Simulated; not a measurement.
Crystal: AlGaP2.

```
Ga P Al
1.0
     3.86549    0.00000    0.00000
     0.00000    3.86549    0.00000
     0.00000    0.00000    5.45561
Ga P Al
1 2 1
Direct
  0.00000 0.00000 0.00000
  0.50000 0.00000 0.74961
  0.00000 0.50000 0.25039
  0.50000 0.50000 0.50000
```

The cell comes from a database or a generator and needn't be the stable form of this composition.

Program: an electronic-structure code. Alike in all runs: potentials or basis built-in PAW; cell as given; cutoff (eV) 420. Hardware: 2 threads of Intel(R) Xeon(R) 6975P-C (Granite Rapids) (shared host).

Problem. Order these runs on this cell by their wall time, lowest first.
A. task single point; level LDA; spin off; k mesh 7 × 7 × 5; smearing gaussian 0.1 eV
B. task single point; level BLYP+D4; spin SOC, no magnetisation; k mesh 5 × 5 × 4; smearing tetrahedron
C. task Born charges and dielectric tensor; level PBEsol; spin off; k mesh 7 × 7 × 5; smearing fixed

Solution. A (1.6 s), B (3.8 s), C (30 s).

Caveats: odd divisions of the mesh miss points on the zone boundary, where band edges often lie, so the gap on the mesh can be too wide; with tetrahedron occupations forces and stress needn't match the slope of the energy (some runs).
